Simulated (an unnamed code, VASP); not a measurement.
Given: the input of a run of the unnamed code on AlAs.

File input.yaml:

```yaml
crystal:
  lattice:
    - [0.0, 2.8304, 2.8304]
    - [2.8304, 0.0, 2.8304]
    - [2.8304, 2.8304, 0.0]
  atoms:
    - { symbol: As, position: [0.75, 0.75, 0.75] }
    - { symbol: Al, position: [0.0, 0.0, 0.0] }
hamiltonian:
  xc: pbesol
  pseudopotentials: { kind: paw }
kpoints:
  mp_grid: { grid: [8, 8, 8] }
scf:
  occupations: { method: gaussian, width: 0.1 }
output:
  forces: true
  stress: true
  eigenvalues: true
```

Potentials or basis: unnamed-code PAW.

Run with:

```bash
$ dft run input.yaml --threads 2 --pin off --max-ram 5632MiB --backend cpu --events-out ev --progress --plain --runs-dir out
```

Problem. Translate it to VASP 6.6.1. Potentials there: VASP PAW PBE potentials, release 54 (As, Al).

Solution. As run (the cutoff follows the program's own potentials):

The input INCAR:

```
SYSTEM = AlAs
ALGO = Normal
EDIFF = 1E-7
ENCUT = 520
GGA = PS
ISIF = 2
ISMEAR = 0
LASPH = .TRUE.
LCHARG = .TRUE.
LELF = .TRUE.
LREAL = .FALSE.
LVHAR = .TRUE.
LWAVE = .FALSE.
NELM = 100
PREC = Accurate
SIGMA = 0.1
```

Contents of KPOINTS:

```
k-points
0
G
  8 8 8
  0 0 0
```

File POSCAR:

```
AlAs
1.0
    0.0000000000      2.8304000000      2.8304000000
    2.8304000000      0.0000000000      2.8304000000
    2.8304000000      2.8304000000      0.0000000000
As Al
1 1
Direct
    0.7500000000      0.7500000000      0.7500000000
    0.0000000000      0.0000000000      0.0000000000
```

Potentials or basis: VASP PAW PBE potentials, release 54 (As, Al).

Launch:

```console
$ cat potpaw_PBE.54/As/POTCAR potpaw_PBE.54/Al/POTCAR > POTCAR
$ mpirun -np 1 vasp_std > vasp.out
```

Both were run:

|  | VASP | unnamed code | unnamed code less VASP |
| --- | --- | --- | --- |
| gap on the k mesh at the Fermi level (eV) | 1.32 | 1.33 | +0.012 |
| least direct gap on the mesh (eV) | 1.98 | 1.96 | -0.018 |
| pressure (GPa) | 0.8 | 0.5 | -0.28 |

The two sets of potentials don't hold the same shells in valence.

Caveats: the PAW data sets were made with another functional, which shifts forces and pressure a little (VASP); the PAW data sets come from PBE, with cores solved anew for the run's functional, which leaves a small shift of forces and pressure (unnamed code). A k mesh can miss the band edges.

How long it took:

- unnamed code: 1.5 s of wall time on 2 threads of an Arm Neoverse N1, started by `dft run input.yaml --threads 2 --pin off --max-ram 5632MiB --backend cpu --events-out ev --progress --plain --runs-dir out`.

Each run was timed once on a shared host, so it is rough. A run may also have computed things that aren't shown. The unnamed code was a development build. These times show the scale of the cost.
